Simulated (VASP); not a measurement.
## InHg: single point with PBEsol

InHg:

```
CELL_PARAMETERS angstrom
1.79600 1.03692 4.35733
-1.79600 1.03692 4.35733
0.00000 -2.07384 4.35733
ATOMIC_POSITIONS crystal
Hg 0.00000 0.00000 0.00000
In 0.50000 0.50000 0.50000
```

| Item | Value |
| --- | --- |
| Program | VASP 6.6.1 |
| Task | single point |
| Functional | PBEsol |
| Potentials or basis | VASP PAW PBE potentials, release 54 (Hg, In_d) |
| Cutoff | 520 eV |
| k mesh | 9 × 9 × 9 |
| Occupations | gaussian, width 0.1 eV |
| Spin | no spin polarisation |
| Further INCAR settings | ALGO = Normal; EDIFF = 1.00e-06; NBANDS = 20 |

```
Pressure               : 0.5 GPa
Band gap on the k mesh : none (metal or under the smearing width)
```

Stress tensor (GPa, compression positive):
```
0.18 0.00 0.00
0.00 0.18 0.00
0.00 0.00 1.27
```

Levels at points of the mesh, in eV from the Fermi level:
```tsv
k point	band 9	band 10	band 11	band 12	band 13	band 14	band 15	band 16
(0.00, 0.00, 0.00)	-7.14	-6.93	-6.93	-0.95	0.63	6.44	6.44	9.59
```

It took 110 s on 1 thread of Intel(R) Xeon(R) Platinum 8375C CPU @ 2.90GHz (Ice Lake), with other jobs on the host, peak memory 0.25 GiB.

Caveat: the PAW data sets were made with another functional, which shifts forces and pressure a little. Spin-orbit coupling is left out, which matters for the levels of Hg.
